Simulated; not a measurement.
CsICl₂ (R-3m) from a database structure was relaxed with 4 functionals in a plane-wave code, cell and atoms free, the symmetry of the start kept (meshes: PBE 6×6×6, r2SCAN 4×4×4, PBEsol 4×4×4, LDA 4×4×4). No spin polarisation and no zero-point or thermal motion.

The LDA result:
```
Cs I Cl
1.0
     3.00669    1.73591    4.00337
    -3.00669    1.73591    4.00337
     0.00000   -3.47183    4.00337
Cs I Cl
1 1 2
Direct
  0.00000 0.00000 0.00000
  0.50000 0.50000 0.50000
  0.71022 0.71022 0.71022
  0.28978 0.28978 0.28978
```

Space group R-3m (No. 166), trigonal; conventional cell a = 6.013 Å, c = 12.010 Å, 31.34 Å³ an atom. Cs has 8 Cl at 3.48–3.51 Å; I has 2 Cl at 2.52 Å; Cl has 1 I at 2.52 Å and 4 Cs at 3.48–3.51 Å.

Task: Order the functionals by the relaxed volume, smallest first.
A. PBE
B. LDA
C. r2SCAN
D. PBEsol

Result: B (31.34 Å³/atom), D (34.40 Å³/atom), C (36.28 Å³/atom), A (39.11 Å³/atom).

Task: How does the cell change with PBEsol?

Result: a = 6.222 Å, c = 12.313 Å; the volume differs by +9.8 % from LDA's. Around Cs lie 8 Cl at 3.61–3.63 Å; around I lie 2 Cl at 2.54 Å; around Cl lie 1 I at 2.54 Å and 4 Cs at 3.61–3.63 Å.

Task: How does the cell change with PBE?

Result: a = 6.533 Å, c = 12.700 Å; the volume differs by +24.8 % from LDA's. Cs has 8 Cl at 3.78–3.80 Å; I has 2 Cl at 2.57 Å; Cl has 1 I at 2.57 Å and 4 Cs at 3.78–3.80 Å.

Task: Held at the r2SCAN cell, what mean stress do LDA and PBE find, and does its sign point to their own minimum?

Result: Yes. LDA -2.00 GPa, and its relaxed volume is -13.6 % from r2SCAN's; PBE +0.84 GPa, and its relaxed volume is +7.8 % from r2SCAN's. Compression counts positive, so a positive stress asks for a larger cell.

Wall-clock times with 4 atoms in the input: LDA single point, 2.4 s; PBE band structure, 4.8 s; LDA relaxation, 5.5 s; PBEsol relaxation, 5.7 s; PBE relaxation, 9.5 s; r2SCAN relaxation, 16 s. They ran on 2 threads of Intel Xeon 6975P-C (Granite Rapids). Launch command: `dft run input.yaml --threads 2 --pin off --max-ram 2211MiB --backend cpu --events-out ev --progress --plain --runs-dir out`. This isn't a like-for-like benchmark. The hosts were shared, so the times are rough. The program was a development build.
